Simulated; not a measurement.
A 6-atom cell of LaSF started from a crystallographic database, relaxed with r2SCAN in a PAW code. It is tetragonal, P4/nmm (No. 129); conventional cell a = 4.054 Å, c = 6.972 Å, 19.10 Å³ an atom. La has 4 F at 2.58 Å and 5 S at 2.94–2.98 Å; S has 5 La at 2.94–2.98 Å; F has 4 La at 2.58 Å.

The axes x, y and z are those of this cell:
```yaml
crystal:
  lattice:
    - [4.05418, 0.00000, 0.00000]
    - [0.00000, 4.05418, 0.00000]
    - [0.00000, 0.00000, 6.97159]
  atoms:
    - { symbol: La, position: [0.50000, 0.00000, 0.22993] }
    - { symbol: La, position: [0.00000, 0.50000, 0.77007] }
    - { symbol: S, position: [0.50000, 0.00000, 0.65164] }
    - { symbol: S, position: [0.00000, 0.50000, 0.34836] }
    - { symbol: F, position: [0.00000, 0.00000, 0.00000] }
    - { symbol: F, position: [0.50000, 0.50000, 0.00000] }
```

Unstrained: With PBE the gap is 1.494 eV and direct, at Γ. With r2SCAN the gap is 1.870 eV and direct, at Γ. HSE06 gives a direct gap of 2.408 eV at Γ. Meshes: PBE 6×6×4, r2SCAN 6×6×4, HSE06 4×4×2. Strains are changes of length per length. After each strain the atoms were relaxed again with r2SCAN in this cell and within any symmetry left, so distortions that break it or need a larger cell weren't tested; points keep the names that they have in the unstrained zone. (Simulation; spin polarisation is off.)

**Question.** Apply isotropic +0.71 % on every length. How far does the gap move, against the unstrained cell?

**Answer.** PBE: the gap goes from 1.494 to 1.539 eV (+0.045 eV). r2SCAN: the gap goes from 1.870 to 1.914 eV (+0.043 eV). HSE06: the gap goes from 2.408 to 2.451 eV (+0.043 eV). The r2SCAN energy rises by 2.6 meV an atom.

**Question.** Apply biaxial +3.68 % in x and y, z held. How far does the gap move, against the unstrained cell?

**Answer.** PBE: the gap goes from 1.494 to 1.693 eV (+0.200 eV); with r2SCAN the top three valence levels at Γ, grouped 1+2 from the top over 75 meV, become 1+2 over 62 meV. r2SCAN: the gap goes from 1.870 to 2.067 eV (+0.196 eV). HSE06: the gap goes from 2.408 to 2.617 eV (+0.208 eV). The r2SCAN energy rises by 33.3 meV an atom.

**Question.** Apply uniaxial +5.0 % along x, other directions held. How far does the gap move, against the unstrained cell?

**Answer.** PBE: the gap goes from 1.494 to 1.620 eV (+0.127 eV); with r2SCAN the top three valence levels at Γ, grouped 1+2 from the top over 75 meV, become 1+1+1 over 180 meV. r2SCAN: the gap goes from 1.870 to 1.989 eV (+0.118 eV). HSE06: the gap goes from 2.408 to 2.464 eV (+0.056 eV). The r2SCAN energy rises by 21.2 meV an atom.

The runs are scalar-relativistic, without spin-orbit coupling.

The meshes of the hybrids are coarse, so their gaps aren't converged to the digits shown.

The splittings at Γ are without spin-orbit coupling, which regroups them where it is of like size.

Wall-clock times with 6 atoms in the input: PBE single point (4 runs), 0.75 to 1.2 s each; r2SCAN single point (4 runs), 1.8 to 3 s each; HSE06 single point (4 runs), 22 to 33 s each. They ran on 4 threads of AMD EPYC 9R45 (Zen 5). Launch command: `dft run input.yaml --threads 4 --pin off --max-ram 4608MiB --backend cpu --events-out ev --progress --plain --runs-dir out`. Each time covers all that its run computed. The hosts were shared, so the times are rough. The program was a development build.
